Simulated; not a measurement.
Crystal: TiNCl.

```xyz
6
Lattice="3.2580 0.0000 0.0000 0.0000 3.9370 0.0000 0.0000 0.0000 7.8030" Properties=species:S:1:pos:R:3 pbc="T T T"
Ti    1.6290    0.0000    7.0227
Ti    0.0000    1.9685    0.7803
Cl    0.0000    0.0000    5.2280
Cl    1.6290    1.9685    2.5750
N     0.0000    0.0000    0.3901
N     1.6290    1.9685    7.4128
```

Below is the output of the program for this cell. Logs are shortened: lines on timing, memory, paths and dates and some standing lists are left out, and cuts for length are marked.

```text
Warning: RAYON_NUM_THREADS=2 ignored (pool sized by the plan → 2); use --threads N
Engine: dft, x86_64-unknown-linux-gnu
Pseudopotentials: kind: paw
Pseudopotential: Ti, paw, valence charge 12, recommended cutoff 420 eV (normal), Ti.paw
Pseudopotential: Cl, paw, valence charge 7, recommended cutoff 420 eV (normal), Cl.paw
Pseudopotential: N, paw, valence charge 5, recommended cutoff 420 eV (normal), N.paw
Functional definition: PBE
  parameter kappa = 0.804
  parameter beta = 0.06672455060314922
  exchange = pbe_x(kappa = kappa, mu = beta*pi^2/3)
  correlation = pbe_c(beta = beta)
Crystal: 6 atoms, lattice volume = 100.087 Å³
Basis set: ecut = 420 eV, 1977 PW (Γ), exchange–correlation on 48×54×108 points (8 copies of the dense FFT grid, shifted against one another)
Bands: 30, of which v1, the nominal top of the filled ones, is band 24 counted from 1 (23 counted from 0)
Symmetry: 8 space group operations
Space group: Pmmn (ITA 59), of the structure as read, at distance tolerance 4.6e-5 Å
k-points: 60 of 224
Non-local potential: Ti, projectors of the file, l = 0: 3, l = 1: 2, l = 2: 3, l = 3: 1
Non-local potential: Cl, projectors of the file, l = 0: 2, l = 1: 2, l = 2: 2
Non-local potential: N, projectors of the file, l = 0: 2, l = 1: 2, l = 2: 1
PAW form: soft (Blöchl's): semilocal exchange-correlation on the pseudo side does not see the compensation charge
PAW one-centre angular grid: Ti, 590 points (default); XC on 64 Gauss nodes
PAW one-centre angular grid: Cl, 110 points (default); XC on 64 Gauss nodes
PAW one-centre angular grid: N, 110 points (default); XC on 64 Gauss nodes
Initial density: superposition of atomic densities (neutral atoms: chi_scale 0, normalization atom), corrected by the library's trained network
Initial wavefunctions: pseudopotential atomic-orbital guess
Functional: x = pbe(κ = 0.804, μ = 0.2195149727645171), c = pbe(β = 0.06672455060314922)
SCF iter   1: F=—  HF=-7935.590421 eV  |F-HF|=—  |Δ(HF+E_count)|=         —  Δρ=3.48e-3  dr2=1.21e-2  ethr=1.77e-3  ⟨swp⟩=6.0  Hψ=7791  notcnv=0
preconditioner: auto → Resta (q_TF=auto, 2.414 Å⁻¹)  ε∞=7.7  [insulator: Δε(μ)=0.670 eV  Ē_g=8.089 eV  σ=0.050 eV  W_gap=1.00  n_scr=20 (ndim 8)  ℏωp=21.0 eV  f_vac=0.109  D(μ)=0.00/eV (n_scr^D=0)  ε∞_Penn≈7.7]
SCF iter   2: F=—  HF=-7935.590407 eV  |F-HF|=—  |Δ(HF+E_count)|=   1.42e-5  Δρ=2.10e-3  dr2=3.41e-3  ethr=2.52e-5  ⟨swp⟩=2.0  Hψ=3361  notcnv=0  defer=42
SCF iter   3: F=—  HF=-7935.590332 eV  |F-HF|=—  |Δ(HF+E_count)|=   7.50e-5  Δρ=1.02e-3  dr2=6.76e-4  ethr=7.11e-6  ⟨swp⟩=2.0  Hψ=2482  notcnv=0  defer=42
SCF iter   4: F=—  HF=-7935.590602 eV  |F-HF|=—  |Δ(HF+E_count)|=   2.70e-4  Δρ=3.57e-4  dr2=1.17e-4  ethr=1.41e-6  ⟨swp⟩=2.2  Hψ=2279  notcnv=0  defer=42
SCF iter   5: F=—  HF=-7935.590652 eV  |F-HF|=—  |Δ(HF+E_count)|=   4.98e-5  Δρ=6.92e-5  dr2=8.87e-6  ethr=2.43e-7  ⟨swp⟩=2.0  Hψ=2382  notcnv=0  defer=42
SCF iter   6: F=—  HF=-7935.590629 eV  |F-HF|=—  |Δ(HF+E_count)|=   2.28e-5  Δρ=1.39e-5  dr2=3.98e-7  ethr=1.85e-8  ⟨swp⟩=2.0  Hψ=2565  notcnv=0  defer=42
SCF iter   7: F=-7935.590629 eV  HF=-7935.590629 eV  |F-HF|=1.18e-8  |Δ(HF+E_count)|=   1.82e-7  Δρ=4.04e-6  dr2=2.29e-8  ethr=2.08e-10  ⟨swp⟩=7.7  Hψ=7714  notcnv=0
SCF 1 converged in 7 iterations: F = -7935.590629 eV  dr2 = 2.29e-8
  greatest PAW one-centre occupation: 0.999 electrons in one spin orbital (limit 2), on the Ti atom at site 1 (counted from 0), in its partial waves of l = 0
SCF converged after 7 iterations
Free energy (F): -7935.590629 eV
Harris-Foulkes:  -7935.590629 eV  (|F-HF|=1.18e-8)
Internal energy: -7935.590574 eV  (E = F + TS)
E sigma→0 (E₀):  -7935.590602 eV
Entropy (-TS):   -0.000055 eV (-0.009 meV/atom)
Fermi energy:    6.967038 eV
--- Per-component energies (eV) ---
  E_band       = -502.086525
  E_kinetic    = 1130.073087
  E_local      = -4975.183425  (includes V_loc(G=0)·N_el)
  E_nonlocal   = 157.026519
  E_hartree    = 2098.856528
  E_xc         = -532.063201
  E_vxc        = -644.264689  (∫ρ·V_xc dr)
  E_paw        = -3664.243662  (= ΣΔE_a)
  E_vpaw       = -367.454298  (= ΣTr[D̂ρ^β])
  E_aug_tail   = 0.000699  (compensation charges beyond the density's cutoff)
  E_ewald      = -2150.057120
  E_smearing   = -0.000055  (= −TS)
  E_closure    = -0.000000  (closes the sum)
  Σ components = -7935.590629   (vs F -7935.590629, Δ=0.00e0)
--- Forces (eV/Å), atoms counted from 1 ---
  atom   1  Ti    -0.00000000     0.00000000     0.52090396
  atom   2  Ti     0.00000000     0.00000000    -0.52090396
  atom   3  Cl    -0.00000000     0.00000000    -0.38675995
  atom   4  Cl     0.00000000     0.00000000     0.38675995
  atom   5  N      0.00000000     0.00000000    -0.05048366
  atom   6  N     -0.00000000     0.00000000     0.05048366
  max |Σ_I F_I| component: 0.00e0 eV/Å
--- Stress (GPa, compression-positive) ---
        2.221318       0.000000      -0.000000
        0.000000       1.525198      -0.000000
       -0.000000      -0.000000       3.594526
  P = ⅓ Tr σ = 2.4470 GPa (24.470 kbar)
--- Band table (eV; the first three rows and the last of 60) ---
  k-point 0: bands = ["-50.6633", "-50.5948", "-27.0262", "-26.9884", "-26.8774", "-26.8770", "-26.7494", "-26.7335", "-8.8264", "-8.2637", "-7.5744", "-6.5685", "1.6924", "2.2550", "2.2851", "2.6579", "3.6288", "3.9769", "3.9871", "4.2570", "4.6115", "4.8904", "5.7747", "6.6600", "7.2742", "8.3399", "8.8313", "8.8675", "8.9457", "9.5577"]
  k-point 1: bands = ["-50.6633", "-50.5948", "-27.0262", "-26.9884", "-26.8774", "-26.8770", "-26.7494", "-26.7335", "-8.7740", "-8.3663", "-7.5193", "-6.5703", "1.5098", "2.2552", "2.5684", "2.6627", "3.5942", "3.9435", "4.0252", "4.2972", "4.6858", "4.6936", "5.7212", "6.6598", "7.2743", "8.3346", "8.7825", "8.8616", "8.9456", "9.6020"]
  k-point 2: bands = ["-50.6633", "-50.5948", "-27.0262", "-26.9884", "-26.8774", "-26.8770", "-26.7494", "-26.7335", "-8.6844", "-8.4982", "-7.4721", "-6.5720", "1.3917", "2.2555", "2.6679", "2.8026", "3.5622", "3.9164", "4.1488", "4.3312", "4.3971", "4.7639", "5.6612", "6.6598", "7.2743", "8.3294", "8.7382", "8.8585", "8.9454", "9.6418"]
  k-point 59: bands = ["-50.6157", "-50.6157", "-27.0985", "-27.0985", "-26.9193", "-26.9193", "-26.7702", "-26.7702", "-7.8691", "-7.8691", "-6.3942", "-6.3942", "1.1407", "1.1407", "2.2082", "2.2082", "3.1418", "3.1418", "3.4051", "3.4051", "4.2623", "4.2623", "4.6682", "4.6682", "8.6433", "8.6433", "8.7412", "8.7412", "9.5711", "9.5711"]
```

Write the input and the command behind it.

Single point with PBE, no spin polarisation. The files as run (others can give the same):

input.yaml
```yaml
crystal:
  lattice:
    - [3.258, 0.0, 0.0]
    - [0.0, 3.937, 0.0]
    - [0.0, 0.0, 7.803]
  atoms:
    - { symbol: Ti, position: [0.5, 0.0, 0.9] }
    - { symbol: Ti, position: [0.0, 0.5, 0.1] }
    - { symbol: Cl, position: [0.0, 0.0, 0.67] }
    - { symbol: Cl, position: [0.5, 0.5, 0.33] }
    - { symbol: "N", position: [0.0, 0.0, 0.05] }
    - { symbol: "N", position: [0.5, 0.5, 0.95] }
hamiltonian:
  xc: pbe
  pseudopotentials: { kind: paw }
kpoints:
  mp_grid: { grid: [8, 7, 4] }
scf:
  occupations: { method: fermi_dirac, width: 0.05 }
output:
  forces: true
  stress: true
  eigenvalues: true
```

Potentials or basis: built-in PAW.
The run is started by
```bash
$ dft run input.yaml --threads 2 --pin off --max-ram 5120MiB --backend cpu --events-out ev --progress --plain --runs-dir out
```

Caveat: odd divisions of the mesh miss points on the zone boundary, where band edges often lie, so the gap on the mesh can be too wide.

A run of the PBE single point behind this (6 atoms in its input) took 2.3 s of wall time on 2 threads of Intel Xeon Platinum 8581C (Emerald Rapids), with a peak memory of 0.49 GiB. The host was shared, so the time is rough. The program was a development build.
